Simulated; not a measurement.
Input and command of a calculation (plane waves; scalar-relativistic PAW potentials unless the input names others):

```yaml
crystal:
  lattice:
    - [5.48796574, 0.0, 0.0]
    - [-2.74398287, 4.75271775, 0.0]
    - [0.0, 0.0, 18.04725869]
  atoms:
    - { symbol: Al, position: [0.0, 0.0, 0.0] }
    - { symbol: Al, position: [0.3333333333, 0.6666666667, 0.25] }
    - { symbol: Al, position: [0.0, 0.0, 0.5] }
    - { symbol: Al, position: [0.6666666667, 0.3333333333, 0.75] }
basis:
  ecutwfc: 420
kpoints:
  mp_grid: { grid: [18, 18, 6] }
hamiltonian:
  xc: pbe
  dispersion: d3bj
scf:
  occupations: { method: gaussian, width: 0.1 }
  max_iter: 80
output:
  forces: true
  eigenvalues: true
  stress: true
```

```bash
dft run input.yaml --threads 1 --pin off --max-ram 2560MiB --backend cpu --events-out ev --progress --plain --runs-dir out
```

Abridged log:
```
Basis set: ecut = 420 eV, 9187 PW (Γ), exchange–correlation on 80×80×250 points (8 copies of the dense FFT grid, shifted against one another)
Bands: 10, of which v1, the nominal top of the filled ones, is band 6 counted from 1 (5 counted from 0)
Symmetry: 24 space group operations
k-points: 148 of 1944
SCF iter   1: F=—  HF=-2138.544279 eV  |F-HF|=—  |Δ(HF+E_count)|=         —  Δρ=2.56e-3  dr2=1.16e-1  ethr=1.77e-3  ⟨swp⟩=6.9  Hψ=18663  notcnv=0
automatic band count: the SCF goes on with 14 bands, as 10 were too few: the levels above may hold too much charge
SCF iter   2: F=—  HF=-2138.536648 eV  |F-HF|=—  |Δ(HF+E_count)|=   7.63e-3  Δρ=1.74e-3  dr2=5.59e-2  ethr=9.64e-4  ⟨swp⟩=1.5  Hψ=3432  notcnv=0  defer=14
SCF iter   3: F=—  HF=-2138.546201 eV  |F-HF|=—  |Δ(HF+E_count)|=   9.55e-3  Δρ=3.43e-4  dr2=1.31e-3  ethr=4.66e-4  ⟨swp⟩=2.0  Hψ=3726  notcnv=0  defer=14
SCF iter   4: F=—  HF=-2138.551133 eV  |F-HF|=—  |Δ(HF+E_count)|=   4.93e-3  Δρ=8.59e-5  dr2=1.22e-4  ethr=1.09e-5  ⟨swp⟩=2.0  Hψ=2941  notcnv=0  defer=15
SCF iter   5: F=—  HF=-2138.551609 eV  |F-HF|=—  |Δ(HF+E_count)|=   4.76e-4  Δρ=3.91e-5  dr2=4.53e-5  ethr=1.01e-6  ⟨swp⟩=2.0  Hψ=2953  notcnv=0  defer=16
SCF iter   6: F=—  HF=-2138.551678 eV  |F-HF|=—  |Δ(HF+E_count)|=   6.94e-5  Δρ=1.76e-5  dr2=7.57e-6  ethr=3.78e-7  ⟨swp⟩=2.6  Hψ=2802  notcnv=0  defer=22
SCF iter   7: F=—  HF=-2138.551694 eV  |F-HF|=—  |Δ(HF+E_count)|=   1.64e-5  Δρ=7.06e-6  dr2=9.11e-7  ethr=6.31e-8  ⟨swp⟩=2.3  Hψ=2720  notcnv=0  defer=39
SCF iter   8: F=-2138.551697 eV  HF=-2138.551697 eV  |F-HF|=7.27e-8  |Δ(HF+E_count)|=   2.65e-6  Δρ=1.56e-6  dr2=4.37e-8  ethr=8.33e-10  ⟨swp⟩=8.8  Hψ=11085  notcnv=0
SCF 1 converged in 8 iterations: F = -2138.551697 eV  dr2 = 4.37e-8
SCF converged after 8 iterations
Free energy (F): -2138.551697 eV
Harris-Foulkes:  -2138.551697 eV  (|F-HF|=7.27e-8)
Internal energy: -2138.460344 eV  (E = F + TS)
E sigma→0 (E₀):  -2138.506020 eV
Entropy (-TS):   -0.091354 eV (-22.838 meV/atom)
Fermi energy:    -1.440428 eV
  E_disp       = -0.436709  (pairwise vdW)
--- Forces (eV/Å), atoms counted from 1 ---
  atom   1  Al     0.00000000     0.00000000     0.00000000
  atom   2  Al     0.00000000     0.00000000     0.00000000
  atom   3  Al     0.00000000     0.00000000     0.00000000
  atom   4  Al     0.00000000     0.00000000     0.00000000
--- Stress (GPa, compression-positive) ---
       -1.574959       0.000000       0.000000
        0.000000      -1.574959       0.000000
        0.000000       0.000000      -1.580566
  P = ⅓ Tr σ = -1.5768 GPa (-15.768 kbar)
```

Question: The run was meant for a cell not far from equilibrium. What is wrong with this input?

Answer: The fault is a lattice typed in bohr (lattice vectors times 1.890). Setting it back cures it. The run converged all the same, with an energy at zero smearing 3.2 eV/atom above the reference's, pressure -1.58 GPa, largest force 0.000 eV/Å, no gap on the mesh, so convergence alone doesn't show that an input is right. A reference run of the cell with lattice vectors 2.9041 0.0000 0.0000; -1.4521 2.5150 0.0000; 0.0000 0.0000 9.5502 Å and the atoms in their places converged, and the end of its own relaxation has pressure -6.62 GPa, largest force 0.000 eV/Å, no gap on the mesh (its cell was held, or driven to that pressure on purpose).

The run took 42 s on 1 thread of Intel(R) Xeon(R) Platinum 8488C (Sapphire Rapids) (shared host), peak memory 1.2 GiB.